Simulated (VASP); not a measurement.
# ZrB (Fm-3m) in VASP: notebook, part 2 of 2

VASP 6.6.1. The steps go on from the part before.

## 4. Single point, PBE

This run uses another cell than the first one, of 12.57 Å³/atom, 0.853 times its volume.

Input file INCAR:

```
SYSTEM = ZrB
  PREC = Accurate
  ENCUT = 520
  EDIFF = 1E-7
  ISMEAR = 0
  SIGMA = 0.1
  LREAL = .False.
  LASPH = .True.
  NELM = 100
  ALGO = Normal
  ISIF = 2
  LWAVE = .False.
  LCHARG = .False.
  GGA = PE
  NBANDS = 14
```

Input file KPOINTS:

```
regular mesh
0
Gamma
  6 6 6
  0 0 0
```

Input file POSCAR:

```
ZrB
1.0
    0.0000000000      2.3250000000      2.3250000000
    2.3250000000      0.0000000000      2.3250000000
    2.3250000000      2.3250000000      0.0000000000
Zr B
1 1
Direct
    0.0000000000      0.0000000000      0.0000000000
    0.5000000000      0.5000000000      0.5000000000
```

Potentials or basis: VASP PAW PBE potentials, release 64 (Zr_sv, B).

The run is started by

```sh
$ cat potpaw_PBE.64/Zr_sv/POTCAR potpaw_PBE.64/B/POTCAR > POTCAR
$ mpirun -np 1 vasp_std > vasp.out
```

OUTCAR:

```text
SYSTEM = ZrB
   PREC = Accurate
   ENCUT = 520
   EDIFF = 1E-7
   ISMEAR = 0
   LREAL = .False.
   LASPH = .True.
   NELM = 100
   ISIF = 2
   GGA = PE

 ion  position               nearest neighbor table
   1  0.000  0.000  0.000-   2 2.33   2 2.33   2 2.33   2 2.33   2 2.33   2 2.33
   2  0.500  0.500  0.500-   1 2.33   1 2.33   1 2.33   1 2.33   1 2.33   1 2.33

  LATTYP: Found a face centered cubic cell.
 ALAT       =     4.6500000000

  Lattice vectors:

 A1 = (   0.0000000000,   2.3250000000,   2.3250000000)
 A2 = (   2.3250000000,   0.0000000000,   2.3250000000)
[... 448 lines left out ...]

  FORCE on cell =-STRESS in cart. coord.  units (eV):
  Direction    XX          YY          ZZ          XY          YZ          ZX
  --------------------------------------------------------------------------------------
  -------------------------------------------------------------------------------------
  Total        5.5008151      5.5008151      5.5008151      0.0000000      0.0000000      0.0000000
  in kB      350.6216737    350.6216737    350.6216737      0.0000000      0.0000000      0.0000000
  external PRESSURE =     350.6216737 kB  Pullay stress =       0.0000000 kB

 VOLUME and BASIS-vectors are now :
 -----------------------------------------------------------------------------
  energy-cutoff  :      520.00
  volume of cell :       25.14
      direct lattice vectors                 reciprocal lattice vectors
     0.000000000  2.325000000  2.325000000    -0.215053763  0.215053763  0.215053763
     2.325000000  0.000000000  2.325000000     0.215053763 -0.215053763  0.215053763
     2.325000000  2.325000000  0.000000000     0.215053763  0.215053763 -0.215053763

 POSITION                                       TOTAL-FORCE (eV/Angst)
 -----------------------------------------------------------------------------------
      0.00000      0.00000      0.00000        -0.000000      0.000000      0.000000
      2.32500      2.32500      2.32500         0.000000      0.000000     -0.000000
 -----------------------------------------------------------------------------------
    total drift:                                0.000000     -0.000000     -0.000000

  FREE ENERGIE OF THE ION-ELECTRON SYSTEM (eV)
  ---------------------------------------------------
  free  energy   TOTEN  =       -15.5950726936 eV

  energy  without entropy=      -15.5857029300  energy(sigma->0) =      -15.59038781
```

Run time: 4 s. Hardware: 1 thread of Intel Xeon Platinum 8375C at 2.90GHz (Ice Lake), shared host; peak memory 0.13 GiB.

Results:

| Property | Result |
| --- | --- |
| Free energy | -15.5951 eV |
| Pressure | 35.1 GPa |
| Band gap on the k mesh | none (metal or under the smearing width) |

Levels at points of the mesh, in eV from the Fermi level:
```tsv
k point	band 4	band 5	band 6	band 7	band 8	band 9	band 10	band 11	band 12	band 13
(0.00, 0.00, 0.00)	-24.34	-8.15	2.10	2.10	2.10	3.88	3.88	4.00	4.00	4.00
(0.50, 0.00, 0.00)	-24.43	-4.01	-3.43	-1.23	-1.23	5.95	5.95	7.55	8.44	13.57
(0.50, 0.50, 0.00)	-24.67	-6.32	-0.94	-0.12	2.73	2.73	5.65	7.11	7.11	10.85
```

Caveat: the k mesh is coarse (spacing up to 0.39 Å⁻¹), so the values aren't converged; the pressure on the cell as given is tens of GPa.

## 5. Single point, PBE

Input file INCAR:

```
SYSTEM = ZrB
PREC     = Accurate       ! precision mode
ENCUT    = 520            ! plane-wave cutoff, eV
EDIFF    = 1E-7           ! SCF threshold, eV
ISMEAR   = 0              ! smearing method
SIGMA    = 0.1            ! smearing width, eV
LREAL    = .False.        ! projectors in reciprocal space
LASPH    = .True.         ! aspherical terms in the spheres
NELM     = 100            ! most SCF steps
ALGO     = Normal         ! electronic algorithm
ISIF     = 2              ! what is computed and relaxed
LWAVE    = .False.        ! write WAVECAR
LCHARG   = .True.         ! write CHGCAR
GGA      = PE             ! functional
LELF     = .True.         ! ELF
LVHAR    = .True.       
NBANDS   = 14             ! bands
```

Input file KPOINTS:

```
Automatic mesh
0
Gamma
  6 6 6
  0 0 0
```

Input file POSCAR:

```
ZrB
1.0
    0.0000000000      2.4515811075      2.4515811075
    2.4515811075      0.0000000000      2.4515811075
    2.4515811075      2.4515811075      0.0000000000
Zr B
1 1
Direct
    0.0000000000      0.0000000000      0.0000000000
    0.5000000000      0.5000000000      0.5000000000
```

The run is started by

```sh
$ cat potpaw_PBE.64/Zr_sv/POTCAR potpaw_PBE.64/B/POTCAR > POTCAR
$ mpirun -np 1 vasp_std > vasp.out
```

Run time: 14 s. Hardware: 1 thread of Intel Xeon Platinum 8488C (Sapphire Rapids), shared host; peak memory 0.15 GiB.

The run converged. Its results:

* Free energy: -16.0185 eV
* Pressure: 0.3 GPa
* Band gap on the k mesh: none (metal or under the smearing width)

Levels at points of the mesh, in eV from the Fermi level:
| k point | band 6 | band 7 | band 8 | band 9 | band 10 | band 11 |
| --- | --- | --- | --- | --- | --- | --- |
| (0.00, 0.00, 0.00) | 1.93 | 1.93 | 1.93 | 3.33 | 3.33 | 3.62 |
| (0.50, 0.00, 0.00) | -3.61 | -0.97 | -0.97 | 5.00 | 5.00 | 6.27 |
| (0.50, 0.50, 0.00) | -0.60 | -0.58 | 2.24 | 2.24 | 4.74 | 5.91 |

Caveat: the k mesh is coarse (spacing up to 0.37 Å⁻¹), so the values aren't converged.

## 6. Relaxation of cell and atoms, PBE

This run uses another cell than the first one, of 12.57 Å³/atom, 0.853 times its volume.

Input file INCAR:

```
SYSTEM = ZrB
  ALGO = Normal
  EDIFF = 1E-6
  EDIFFG = -0.04
  ENCUT = 600
  GGA = PE
  IBRION = 2
  ISIF = 3
  ISMEAR = 0
  LASPH = .True.
  LCHARG = .False.
  LREAL = .False.
  LWAVE = .False.
  NELM = 100
  NSW = 60
  PREC = Accurate
  SIGMA = 0.1
```

Input file KPOINTS:

```
k-points
0
Gamma
  6 6 6
  0 0 0
```

Input file POSCAR:

```
ZrB
1.0
    0.0000000000      2.3250000000      2.3250000000
    2.3250000000      0.0000000000      2.3250000000
    2.3250000000      2.3250000000      0.0000000000
Zr B
1 1
Direct
    0.0000000000      0.0000000000      0.0000000000
    0.5000000000      0.5000000000      0.5000000000
```

Potentials or basis: VASP PAW PBE potentials, release 64 (Zr_sv, B).

The run is started by

```sh
$ cat potpaw_PBE.64/Zr_sv/POTCAR potpaw_PBE.64/B/POTCAR > POTCAR
$ mpirun -np 1 vasp_std > vasp.out
```

It took 31 s on 1 thread of Intel Xeon Platinum 8488C (Sapphire Rapids), shared host; peak memory 0.16 GiB.

Results (log left out):

```yaml
Free_energy: -16.0167 eV
Relaxed_volume: 14.78 Å³/atom
Relaxed_cell: a = 3.470 Å, b = 3.470 Å, c = 3.470 Å, α = 60.00°, β = 60.00°, γ = 60.00°
Space_group_after_relaxing_to_0.05_Å: Fm-3m (No. 225)
Energy_gained_by_relaxing: 210.1 meV/atom
Ionic_steps: 4
Pressure_after_relaxing: -0.2 GPa
Band_gap_on_the_k_mesh: none (metal or under the smearing width)
```

The path:
```
step  energy change (eV)  largest force (eV/Å)  pressure (GPa)  volume (Å³)
   1              0.0000                0.0000           35.02        25.14
   2              0.1566                0.0000          -22.17        36.51
   3             -0.4193                0.0000           -1.18        29.74
   4             -0.4201                0.0000           -0.19        29.55
```

Final structure:
```
Zr B
1.0
     0.00000    2.45390    2.45390
     2.45390    0.00000    2.45390
     2.45390    2.45390    0.00000
Zr B
1 1
Direct
  0.00000 0.00000 0.00000
  0.50000 0.50000 0.50000
```

Levels at points of the mesh, in eV from the Fermi level:
```tsv
k point	band 4	band 5	band 6	band 7	band 8	band 9	band 10	band 11
(0.00, 0.00, 0.00)	-25.14	-7.84	1.93	1.93	1.93	3.32	3.32	3.62
(0.50, 0.00, 0.00)	-25.19	-4.00	-3.60	-0.96	-0.96	4.98	4.98	6.25
(0.50, 0.50, 0.00)	-25.33	-5.90	-0.60	-0.58	2.23	2.23	4.72	5.89
```

Caveat: the k mesh is coarse (spacing up to 0.39 Å⁻¹), so the values aren't converged; the volume moved by over 15 % at a fixed basis, so the end points are rough; the volume moved by +18 % from the deposited cell, more than functionals usually miss. PBE usually gives volumes a little too large and moduli too small.

## 7. Overview

```tsv
task	cell	k mesh	cutoff (eV)	mesh quality	gap on the mesh (eV)	pressure (GPa)
single point	Fm-3m, 14.73 Å³/atom	20 × 20 × 20	520	not flagged	none	0.2
relaxation of cell and atoms	relaxed	20 × 20 × 20	600	not flagged	none	0.2
single point	Fm-3m, 12.57 Å³/atom	6 × 6 × 6	520	coarse	none	35.1
single point	Fm-3m, 14.73 Å³/atom	6 × 6 × 6	520	coarse	none	0.3
relaxation of cell and atoms	relaxed	6 × 6 × 6	600	coarse	none	-0.2
```

Alike in all rows: level PBE; potentials or basis VASP PAW PBE potentials, release 64 (Zr_sv, B); no spin polarisation; smearing gaussian 0.1 eV.

Caveats: some runs use coarse meshes; the relaxation stopped at its first step, so nothing moved (some runs); the pressure on the cell as given is tens of GPa (some runs); the volume moved by over 15 % at a fixed basis, so the end points are rough (some runs); the volume moved by +18 % from the deposited cell, more than functionals usually miss (some runs).

Total energies depend on the potentials used, so only differences within one code and one set of settings carry meaning.
